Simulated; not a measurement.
Space group Cmcm (No. 63). a = 5.693 Å, b = 8.349 Å, c = 6.057 Å, α = 90.00°, β = 90.00°, γ = 90.00°
```
atom site symmetry x y z
  Li    4c m2m  0.5000  0.1625  0.2500
  Fe    4a     2/m..  0.0000  0.0000  0.0000
   P    4c m2m  0.5000  0.8498  0.2500
   O    8g       ..m  0.7186  0.9657  0.2500
   O    8f m..  0.5000  0.7439  0.0411
```

Equation of state of this LiFePO4 structure (not necessarily the ground state), with shape and atoms relaxed at each volume where symmetry leaves them free. It has no gap at any of these volumes. Method: DFT PBE, scalar-relativistic, plane waves, PAW.

Plane waves to 420 eV, a k mesh through Γ of 8×8×6 on the computed 14-atom cell and Gaussian smearing (0.10 eV); collinear spin.

```tsv
V (Å³/atom)	E − E(largest V) (meV/atom)	P (GPa)
9.048	54.23	19.29
9.356	23.24	13.09
9.664	3.22	7.90
9.973	-7.64	3.58
10.281	-10.92	0.00
10.590	-7.95	-2.91
10.898	0.00	-5.17
```

Problem. Fit a third-order Birch–Murnaghan equation to E(V).

Solution. V0 = 10.28 Å³/atom, B0 = 107 GPa, B0' = 5.4.

Moments started parallel, and an antiferromagnetic order may lie lower.

Cost: 7 runs of about 97 core-minutes in all, on Arm Neoverse V2 (shared hosts).